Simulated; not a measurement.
# ZnO2: a line through an energy map

An exercise on one series of results from a longer session: the logs are not shown, and one member is left open.

Program: an electronic-structure code. Level of theory: DFT LDA, scalar-relativistic, plane waves, PAW. These are calculated values, not measurements.

42 further runs of the same task are left out: 42 set aside as unsound or not needed.

**Starting point**

Symmetry: Pa-3, No. 205, cubic system. Conventional cell: a = 4.802 Å, b = 4.802 Å, c = 4.802 Å, α = 90.00°, β = 90.00°, γ = 90.00°. Around Zn (site symmetry -3) lie 6 O at 2.07 Å. O (site symmetry 3) has 1 O at 1.46 Å and 3 Zn at 2.07 Å as nearest neighbours.

As a file:

```xyz
12
Lattice="4.8023 0.0000 0.0000 0.0000 4.8023 0.0000 0.0000 0.0000 4.8023" Properties=species:S:1:pos:R:3 pbc="T T T"
Zn    0.0000    2.4012    2.4012
Zn    2.4012    2.4012    0.0000
Zn    2.4012    0.0000    2.4012
Zn    0.0000    0.0000    0.0000
O     1.9805    0.4206    4.3817
O     0.4206    4.3817    1.9805
O     4.3817    1.9805    0.4206
O     2.8218    2.8218    2.8218
O     1.9805    1.9805    1.9805
O     0.4206    2.8218    4.3817
O     4.3817    0.4206    2.8218
O     2.8218    4.3817    0.4206
```

It goes back to an entry of the Materials Project, which need not be the stable form.

It is the result of an earlier relaxation at this level (volume 9.23 Å³/atom; gap on the mesh: 2.34 eV).

**Plan of the line**

The energy is mapped over volume and the cell's shape.

First coordinate, volume per atom: 9 values from 8.491 to 9.968 Å³. Second coordinate, length along [111] over the lengths across it, relative to the cubic cell: 9 values from 0.834 to 1.200.

Nothing else is relaxed (fractional coordinates fixed). Energies count from the relaxed crystal. Points are written as (first, second).

The first run:

Input file input.yaml:

```yaml
crystal:
  lattice:
    - [4.6804933543, 0.2174967035, 0.2174967035]
    - [0.2174967035, 4.6804933543, 0.2174967035]
    - [0.2174967035, 0.2174967035, 4.6804933543]
  atoms:
    - { symbol: Zn, position: [0.0, 0.5, 0.5] }
    - { symbol: Zn, position: [0.5, 0.5, 0.0] }
    - { symbol: Zn, position: [0.5, 0.0, 0.5] }
    - { symbol: Zn, position: [0.0, 0.0, 0.0] }
    - { symbol: O, position: [0.4124106094, 0.0875893906, 0.9124106094] }
    - { symbol: O, position: [0.0875893906, 0.9124106094, 0.4124106094] }
    - { symbol: O, position: [0.9124106094, 0.4124106094, 0.0875893906] }
    - { symbol: O, position: [0.5875893906, 0.5875893906, 0.5875893906] }
    - { symbol: O, position: [0.4124106094, 0.4124106094, 0.4124106094] }
    - { symbol: O, position: [0.0875893906, 0.5875893906, 0.9124106094] }
    - { symbol: O, position: [0.9124106094, 0.0875893906, 0.5875893906] }
    - { symbol: O, position: [0.5875893906, 0.9124106094, 0.0875893906] }
basis:
  ecutwfc: 520.0
kpoints:
  mp_grid: { grid: [6, 6, 6] }
hamiltonian:
  xc: lda
  pseudopotentials: { kind: paw, paw: { folder: soft_1 } }
scf:
  occupations: { method: gaussian, width: 0.05 }
output:
  forces: true
  stress: true
  eigenvalues: true
```

On the command line:

```
dft run input.yaml --threads 4 --pin off --max-ram 8192MiB --backend cpu --events-out ev --progress --plain --runs-dir out
```

Steps of the session up to this table: The run at (8.491 Å³, 1.146); Grid point (8.676 Å³, 1.146); Point (9.045 Å³, 1.146); Grid point (9.229 Å³, 1.146); Point (9.414 Å³, 1.146); Grid point (9.598 Å³, 1.146); Point (9.783 Å³, 1.146); The run at (9.968 Å³, 1.146).

One table of the session follows, with a row left open; its other results are not shown here.

```
volume per atom (Å³)  energy (meV/atom)  slope (meV/atom per Å³)  pressure (GPa)  band gap on the k-mesh (eV)  largest force on an atom (eV/Å)
               8.491                127                     −126            20.2                         0.41                             2.08
               8.676                  ?                        ?               ?                            ?                                ?
               8.860                 93                      −59             9.5                         0.34                             1.88
               9.045                 85                      −31             5.0                         0.32                             1.86
               9.229                 82                       −6             0.9                         0.29                             1.85
               9.414                 83                       17            −2.7                         0.26                             1.84
               9.598                 88                       37            −5.9                         0.24                             1.82
               9.783                 96                       55            −8.9                         0.21                             1.81
               9.968                108                       72           −11.5                         0.19                             1.80
```

Estimate the missing values for volume per atom (Å³) = 8.676.

Worked estimate for «energy (meV/atom)». A straight line through the neighbours (8.491, 127) and (8.860, 93) gives 127 + (93 − 127) × (8.676 − 8.491) / (8.860 − 8.491) = 110; a parabola fitted to 3 rows on both sides gives 107.

As computed: energy (meV/atom): 107; slope (meV/atom per Å³): −91; pressure (GPa): 14.5; band gap on the k-mesh (eV): 0.38; largest force on an atom (eV/Å): 1.90. In «energy (meV/atom)» the line misses by +3 and the parabola by +0.

Energies count from the relaxed crystal. Rows without a step come from runs not printed here or follow by symmetry. Slopes come from the forces (and the stress, where the cell changes), not from differences of energies.

What this shows: Along the line the energy is lowest at 9.229 Å³, 82 meV/atom from the zero. V·d²E/dV² there is about 190 GPa, a bulk modulus under this line's constraint. The highest point computed, at 8.491 Å³, lies 45 meV/atom above the lowest. With the other coordinates free, the energies away from the reference would be the same or lower. The gap on the mesh closes on part of the grid.

Limits of these values: Warnings in the runs' records: pseudo functional mismatch.

Time and hardware: 10 timed runs behind this (inputs of 12 atoms) took 6.1 s to 11 min of wall time each (median 8.5 s), on 4 threads of Arm Neoverse V2 or Intel Xeon Platinum 8259CL (Skylake/Cascade Lake). For example: LDA cell relaxation, 6.1 s; LDA single point (8 runs), 7 to 9.7 s each. The times give a sense of scale, and aren't a controlled comparison. The hosts were shared with other jobs. The program was a development build.
